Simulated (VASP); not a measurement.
A run of VASP 6.6.1 is set up as follows.

The input INCAR:

```
  PREC = Accurate
  ENCUT = 520
  EDIFF = 1E-6
  ISMEAR = 0
  SIGMA = 0.1
  LREAL = F
  LASPH = T
  NELM = 100
  ALGO = Fast
  ISIF = 2
  LWAVE = F
  LCHARG = F
  GGA = PS
  NBANDS = 16
```

KPOINTS

```
Automatic mesh
0
Gamma
  6 6 6
```

File POSCAR:

```
HgS
1.0
    0.0000000000      2.7907650000      2.7907650000
    2.7907650000      0.0000000000      2.7907650000
    2.7907650000      2.7907650000      0.0000000000
Hg S
1 1
Direct
    0.0000000000      0.0000000000      0.0000000000
    0.5000000000      0.5000000000      0.5000000000
```

Potentials or basis: VASP PAW PBE potentials, release 64 (Hg, S).

Command:

```sh
$ cat potpaw_PBE.64/Hg/POTCAR potpaw_PBE.64/S/POTCAR > POTCAR
$ mpirun -np 1 vasp_std > vasp.out
```

Q: What does it give for the pressure?

A: -4.3 GPa.

Q: Estimate the band gap on the k mesh.

A: None (metal or under the smearing width).

Caveat: the PAW data sets were made with another functional, which shifts forces and pressure a little. Spin-orbit coupling is left out, which matters for the levels of Hg.

Cost: the PBEsol single point behind this (2 atoms in its input) needed 11 s of wall time on one MPI rank of Intel Xeon Platinum 8488C (Sapphire Rapids). The host was shared with other jobs.
